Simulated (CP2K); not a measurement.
# HfC (Fm-3m) in CP2K: a series of runs, part 2 of 3

CP2K 2026.2. Earlier steps stand in the parts before.

## 4. Single point, PBEsol+rVV10

File hfc_scf.inp:

```
&GLOBAL
  PROJECT hfc_scf
  RUN_TYPE ENERGY_FORCE
  PRINT_LEVEL LOW
&END GLOBAL
&FORCE_EVAL
  METHOD QS
  STRESS_TENSOR ANALYTICAL
  &DFT
    BASIS_SET_FILE_NAME BASIS_MOLOPT_UZH
    POTENTIAL_FILE_NAME POTENTIAL_UZH
    &MGRID
      CUTOFF 450
      REL_CUTOFF 60
      NGRIDS 5
    &END MGRID
    &QS
      METHOD GPW
      EPS_DEFAULT 1.0E-9
    &END QS
    &KPOINTS
      SCHEME MONKHORST-PACK 10 10 10
      GAMMA_CENTERED T
      SYMMETRY T
      SYMMETRY_BACKEND SPGLIB
    &END KPOINTS
    &SCF
      SCF_GUESS ATOMIC
      EPS_SCF 1.0E-6
      MAX_SCF 100
      ADDED_MOS 13
      CHOLESKY OFF
      EPS_EIGVAL 1.0E-7
      &DIAGONALIZATION ON
        ALGORITHM STANDARD
      &END DIAGONALIZATION
      &MIXING ON
        METHOD BROYDEN_MIXING
        ALPHA 0.4
        BETA 1.5
        NBUFFER 8
      &END MIXING
      &SMEAR ON
        METHOD FERMI_DIRAC
        ELECTRONIC_TEMPERATURE [K] 580.226
      &END SMEAR
    &END SCF
    &XC
      &XC_FUNCTIONAL
        &GGA_X_PBE_SOL
        &END GGA_X_PBE_SOL
        &GGA_C_PBE_SOL
        &END GGA_C_PBE_SOL
      &END XC_FUNCTIONAL
      &VDW_POTENTIAL
        POTENTIAL_TYPE NON_LOCAL
        &NON_LOCAL
          TYPE RVV10
          PARAMETERS 20.0 0.0093
          KERNEL_FILE_NAME rVV10_kernel_table.dat
          CUTOFF 300
        &END NON_LOCAL
      &END VDW_POTENTIAL
    &END XC
    &PRINT
      &KPOINTS ON
      &END KPOINTS
      &MULLIKEN ON
      &END MULLIKEN
      &MO ON
        ENERGIES T
        OCCUPATION_NUMBERS T
        &EACH
          QS_SCF 0
        &END EACH
        ADD_LAST NUMERIC
      &END MO
      &LOWDIN ON
      &END LOWDIN
      &HIRSHFELD ON
        SHAPE_FUNCTION DENSITY
      &END HIRSHFELD
    &END PRINT
  &END DFT
  &SUBSYS
    &CELL
      ABC 3.2880465325 3.2880465326 3.2880465325
      ALPHA_BETA_GAMMA 59.9999999998 59.9999999990 59.9999999995
      PERIODIC XYZ
    &END CELL
    &COORD
      SCALED
      Hf  0.5000000000 0.5000000000 0.5000000000
      C   0.0000000000 0.0000000000 0.0000000000
    &END COORD
    &KIND Hf
      BASIS_SET TZVP-MOLOPT-PBE-GTH-q12
      POTENTIAL GTH-PBE-q12
    &END KIND
    &KIND C
      BASIS_SET TZVP-MOLOPT-PBE-GTH-q4
      POTENTIAL GTH-PBE-q4
    &END KIND
    &PRINT
      &ATOMIC_COORDINATES ON
      &END ATOMIC_COORDINATES
      &CELL ON
      &END CELL
    &END PRINT
  &END SUBSYS
  &PRINT
    &FORCES ON
    &END FORCES
    &STRESS_TENSOR ON
    &END STRESS_TENSOR
  &END PRINT
&END FORCE_EVAL
```

Potentials or basis: POTENTIAL_UZH Hf GTH-PBE-q12, C GTH-PBE-q4; TZVP-MOLOPT-PBE-GTH basis.

Started as:

```bash
$ OMP_NUM_THREADS=1 cp2k.psmp -i hfc_scf.inp -o hfc_scf.out
```

hfc_scf.out:

```text

 CP2K| version string:                                       CP2K version 2026.2
 CP2K| Input file name                                               hfc_scf.inp

 GLOBAL| Force Environment number                                              1
 GLOBAL| Basis set file name                                    BASIS_MOLOPT_UZH
 GLOBAL| Potential file name                                       POTENTIAL_UZH
 GLOBAL| MM Potential file name                                     MM_POTENTIAL
 GLOBAL| Coordinate file name                                      __STD_INPUT__
 GLOBAL| Method name                                                        CP2K
 GLOBAL| Project name                                                    hfc_scf
 GLOBAL| Run type                                                   ENERGY_FORCE
 GLOBAL| FFT library                                                       FFTW3
[... 8 lines left out ...]
 GLOBAL| CPU model name                                                  UNKNOWN

 CELL| Volume [angstrom^3]:                                            25.136156
 CELL| Vector a [angstrom]:       3.288     0.000     0.000   |a| =     3.288047
 CELL| Vector b [angstrom]:       1.644     2.848     0.000   |b| =     3.288047
 CELL| Vector c [angstrom]:       1.644     0.949     2.685   |c| =     3.288047
 CELL| Angle (b,c), alpha [degree]:                                    60.000000
 CELL| Angle (a,c), beta  [degree]:                                    60.000000
 CELL| Angle (a,b), gamma [degree]:                                    60.000000
 CELL| Numerically orthorhombic:                                              NO
 CELL| Periodicity                                                           XYZ

 CELL_REF| Volume [angstrom^3]:                                        25.136156
 CELL_REF| Vector a [angstrom     3.288     0.000     0.000   |a| =     3.288047
 CELL_REF| Vector b [angstrom     1.644     2.848     0.000   |b| =     3.288047
 CELL_REF| Vector c [angstrom     1.644     0.949     2.685   |c| =     3.288047
 CELL_REF| Angle (b,c), alpha [degree]:                                60.000000
 CELL_REF| Angle (a,c), beta  [degree]:                                60.000000
 CELL_REF| Angle (a,b), gamma [degree]:                                60.000000
 CELL_REF| Numerically orthorhombic:                                          NO
 CELL_REF| Periodicity                                                       XYZ
[... 9 lines left out ...]
 TOTAL NUMBERS AND MAXIMUM NUMBERS

  Total number of            - Atomic kinds:                                   2
                             - Atoms:                                          2
                             - Shell sets:                                     2
                             - Shells:                                        18
                             - Primitive Cartesian functions:                 10
                             - Cartesian basis functions:                     59
                             - Spherical basis functions:                     52

  Maximum angular momentum of- Orbital basis functions:                        3
                             - Local part of the GTH pseudopotential:          2
                             - Non-local part of the GTH pseudopotential:      4

 MODULE QUICKSTEP: ATOMIC COORDINATES IN ANGSTROM

   Atom Kind Element         X             Y             Z       Z(eff)     Mass
      1    1 Hf   72      3.288047      1.898355      1.342339  12.0000 178.4900
      2    2 C     6      0.000000      0.000000      0.000000   4.0000  12.0107

 SCF PARAMETERS         Density guess:                                    ATOMIC
[... 9 lines left out ...]
                        --------------------------------------------------------
                        level_shift [a.u.]:                             0.000000
                        added MOs                                        13    0
                        --------------------------------------------------------
                        Mixing method:                            BROYDEN_MIXING
                                                charge density mixing in g-space
[... 77 lines left out ...]
     1 NoMix/Diag. 0.40E+00     1.78339471       -55.4692929295 -5.55E+01
     2 Broy./Diag. 0.40E+00     0.19782536       -54.7986750119  6.71E-01
     3 Broy./Diag. 0.40E+00     0.14531789       -55.0875577497 -2.89E-01
     4 Broy./Diag. 0.40E+00     0.03956310       -55.0743362421  1.32E-02
     5 Broy./Diag. 0.40E+00     0.01383503       -54.9900794543  8.43E-02
     6 Broy./Diag. 0.40E+00     0.00438713       -54.9730755231  1.70E-02
     7 Broy./Diag. 0.40E+00     0.00091062       -54.9711559767  1.92E-03
     8 Broy./Diag. 0.40E+00     0.00021130       -54.9705832497  5.73E-04
     9 Broy./Diag. 0.40E+00     0.00002482       -54.9703111783  2.72E-04
    10 Broy./Diag. 0.40E+00     0.00004078       -54.9702299268  8.13E-05
    11 Broy./Diag. 0.40E+00     0.00000161       -54.9702104724  1.95E-05
    12 Broy./Diag. 0.40E+00     0.00000131       -54.9702113435 -8.71E-07
    13 Broy./Diag. 0.40E+00     0.00000013       -54.9702117853 -4.42E-07

  *** SCF run converged in    13 steps ***

  Electronic density on regular grids:        -15.9999999889        0.0000000111
  Core density on regular grids:               15.9999999822       -0.0000000178
  Total charge density on r-space grids:       -0.0000000067
  Total charge density g-space grids:          -0.0000000067

  Overlap energy of the core charge distribution:               0.00000000132142
  Self energy of the core charge distribution:                -85.73515767132702
  Core Hamiltonian energy:                                     19.30279857812414
  Hartree energy:                                              19.21706286565092
  Exchange-correlation energy:                                 -7.75902233311813
  Dispersion energy:                                            0.00421023469095
  Electronic entropic energy:                                  -0.00010346064982
  Fermi energy:                                                 0.40881166666092

  Total energy:                                               -54.97021178530972
  Total energy (extrapolated to T->0):                        -54.97016005498481

 MO| EIGENVALUES AND OCCUPATION NUMBERS FOR K POINT 1
 MO|
 MO|  Index      Eigenvalue [a.u.]        Eigenvalue [eV]             Occupation
 MO|      1              -1.793044             -48.791211               2.000000
 MO|      2              -0.691500             -18.816677               2.000000
 MO|      3              -0.670684             -18.250236               2.000000
 MO|      4              -0.670684             -18.250235               2.000000
 MO|      5               0.071025               1.932688               2.000000
 MO|      6               0.210647               5.731986               2.000000
[... 371 lines left out ...]
 MO|     20               1.524142              41.474019               0.000000
 MO|     21               1.551115              42.207982               0.000000
 MO| Sum:                                                              16.000000
 MO| E(Fermi):            0.408812 a.u.         11.124331 eV

 [... the levels of further k-points ...]

 !-----------------------------------------------------------------------------!
                     Mulliken Population Analysis

 #  Atom  Element  Kind  Atomic population                           Net charge
       1     Hf       1         11.816892                              0.183108
       2     C        2          4.183108                             -0.183108
 # Total charge                             16.000000                  0.000000

 !-----------------------------------------------------------------------------!

 !-----------------------------------------------------------------------------!
                           Hirshfeld Charges

  #Atom  Element  Kind  Ref Charge     Population                    Net charge
      1       Hf     1      12.000         11.688                         0.312
      2       C      2       4.000          4.312                        -0.312

  Total Charge                                                            0.000
 !-----------------------------------------------------------------------------!

 LOWDIN POPULATION ANALYSIS

 #  Atom  Element  Kind  Atomic population                           Net charge
       1     Hf       1         12.439813                             -0.439813
       2     C        2          3.560187                              0.439813
 # Total charge                             16.000000                  0.000000

 ENERGY| Total FORCE_EVAL ( QS ) energy [hartree]            -54.970212004426664

 FORCES| Atomic forces [hartree/bohr]
 FORCES|   Atom     x               y               z               |f|
 FORCES|      1 -1.42655858E-11 -8.43575112E-12  1.05851366E-12   1.66069048E-11
 FORCES|      2  4.86445374E-15  9.94040799E-15 -4.88689790E-15   1.20977846E-14
 FORCES| Sum    -1.42607214E-11 -8.42581071E-12  1.05362677E-12
 FORCES| Total atomic force                                       1.65973670E-11

 STRESS| Analytical stress tensor [bar]
 STRESS|                        x                   y                   z
 STRESS|      x       -6.93383950287E+04   2.27061472908E-02  -5.75778673573E-02
 STRESS|      y        2.27061472908E-02  -6.93374367233E+04   2.67025559631E-01
 STRESS|      z       -5.75778673573E-02   2.67025559631E-01  -6.93375659568E+04
 STRESS| 1/3 Trace                                            -6.93377992363E+04
 STRESS| Determinant                                          -3.33357445436E+14

 STRESS| Eigenvectors and eigenvalues of the analytical stress tensor [bar]
 STRESS|                        1                   2                   3
 STRESS| Eigenvalues  -6.93384009232E+04  -6.93377704495E+04  -6.93372263361E+04
 STRESS|      x           0.995415621377     -0.094415960641     -0.015276357391
 STRESS|      y          -0.046578370789     -0.618043354149      0.784762937304
 STRESS|      z           0.083535597762      0.780453739032      0.619607751031
```

What came out:

```yaml
Free_energy: -1495.8155 eV
Pressure: -6.9 GPa
Band_gap_on_the_k_mesh: none (metal or under the smearing width)
Mulliken_charges: Hf +0.18; C -0.18 e
Hirshfeld_charges: Hf +0.31; C -0.31 e
```

Caveat: Mulliken charges move with the basis; the potentials were made for another functional, which shifts forces and pressure; the basis of atomic orbitals isn't converged, which shifts pressures, moduli and gaps; pairwise dispersion overbinds metals, which lowers pressure and volume. Spin-orbit coupling is left out, which matters for the levels of Hf.

## 5. Single point, PBEsol+D3(BJ)+ATM

Edit hfc_scf.inp of step 4 so:

```diff
@@ -55,9 +55,11 @@
       &VDW_POTENTIAL
-        POTENTIAL_TYPE NON_LOCAL
-        &NON_LOCAL
-          TYPE RVV10
-          PARAMETERS 20.0 0.0093
-          KERNEL_FILE_NAME rVV10_kernel_table.dat
-          CUTOFF 300
-        &END NON_LOCAL
+        POTENTIAL_TYPE PAIR_POTENTIAL
+        &PAIR_POTENTIAL
+          TYPE DFTD3(BJ)
+          REFERENCE_FUNCTIONAL PBEsol
+          PARAMETER_FILE_NAME dftd3.dat
+          R_CUTOFF 20
+          CALCULATE_C9_TERM T
+          REFERENCE_C9_TERM T
+        &END PAIR_POTENTIAL
       &END VDW_POTENTIAL
```

Potentials or basis: POTENTIAL_UZH Hf GTH-PBE-q12, C GTH-PBE-q4; TZVP-MOLOPT-PBE-GTH basis.

Started as:

```bash
$ OMP_NUM_THREADS=1 cp2k.psmp -i hfc_scf.inp -o hfc_scf.out
```

hfc_scf.out:

```text

 CP2K| version string:                                       CP2K version 2026.2
 CP2K| Input file name                                               hfc_scf.inp

 GLOBAL| Force Environment number                                              1
 GLOBAL| Basis set file name                                    BASIS_MOLOPT_UZH
 GLOBAL| Potential file name                                       POTENTIAL_UZH
 GLOBAL| MM Potential file name                                     MM_POTENTIAL
 GLOBAL| Coordinate file name                                      __STD_INPUT__
 GLOBAL| Method name                                                        CP2K
 GLOBAL| Project name                                                    hfc_scf
 GLOBAL| Run type                                                   ENERGY_FORCE
 GLOBAL| FFT library                                                       FFTW3
 GLOBAL| Diagonalization library                                       ScaLAPACK
 GLOBAL| Cholesky decomposition library                                ScaLAPACK
 GLOBAL| DGEMM library                                                      BLAS
 GLOBAL| Direct generalized diagonalization requested                          F
[... 589 lines left out ...]
 #  Atom  Element  Kind  Atomic population                           Net charge
       1     Hf       1         12.438526                             -0.438526
       2     C        2          3.561474                              0.438526
 # Total charge                             16.000000                  0.000000

 ENERGY| Total FORCE_EVAL ( QS ) energy [hartree]            -54.999805053441492

 FORCES| Atomic forces [hartree/bohr]
 FORCES|   Atom     x               y               z               |f|
 FORCES|      1 -2.95823030E-07 -1.70793273E-07 -1.20762365E-07   3.62305336E-07
 FORCES|      2  2.95807453E-07  1.70784519E-07  1.20762882E-07   3.62288663E-07
 FORCES| Sum    -1.55770969E-11 -8.75420196E-12  5.17097664E-13
 FORCES| Total atomic force                                       1.78759444E-11

 STRESS| Analytical stress tensor [bar]
 STRESS|                        x                   y                   z
 STRESS|      x       -1.06901436507E+05   1.94721867490E+00   1.30320719149E+00
 STRESS|      y        1.94721867490E+00  -1.06902699095E+05   1.05271645206E+00
 STRESS|      z        1.30320719149E+00   1.05271645206E+00  -1.06903384373E+05
 STRESS| 1/3 Trace                                            -1.06902506659E+05
 STRESS| Determinant                                          -1.22169744555E+15

 STRESS| Eigenvectors and eigenvalues of the analytical stress tensor [bar]
 STRESS|                        1                   2                   3
 STRESS| Eigenvalues  -1.06904176142E+05  -1.06904013745E+05  -1.06899330089E+05
 STRESS|      x          -0.279018135206     -0.607608138107      0.743613630007
 STRESS|      y           0.773461489090      0.316741964083      0.549028098628
 STRESS|      z          -0.569127582464      0.728345301828      0.381584743124
```

Results:

```
Free energy            : -1496.6208 eV
Pressure               : -10.7 GPa
Band gap on the k mesh : none (metal or under the smearing width)
Mulliken charges       : Hf +0.19; C -0.19 e
Hirshfeld charges      : Hf +0.31; C -0.31 e
```

Levels at points of the mesh, in eV from the Fermi level:
| k point | band 4 | band 5 | band 6 | band 7 | band 8 | band 9 | band 10 | band 11 | band 12 | band 13 |
| --- | --- | --- | --- | --- | --- | --- | --- | --- | --- | --- |
| (0.00, 0.00, 0.00) | -29.33 | -12.28 | 0.95 | 0.95 | 0.95 | 1.41 | 1.41 | 1.41 | 3.44 | 3.44 |
| (0.00, 0.00, 0.50) | -29.40 | -8.52 | -6.17 | -2.99 | -2.99 | 5.41 | 5.41 | 5.93 | 6.98 | 11.64 |
| (0.00, 0.50, 0.50) | -29.56 | -10.38 | -2.62 | -1.82 | -0.13 | -0.13 | 5.42 | 6.86 | 6.86 | 8.71 |

Caveat: Mulliken charges move with the basis; the potentials were made for another functional, which shifts forces and pressure; the basis of atomic orbitals isn't converged, which shifts pressures, moduli and gaps; pairwise dispersion overbinds metals, which lowers pressure and volume. The run has no spin-orbit coupling, so splittings on Hf are missing.

[end of part 2 of 3]
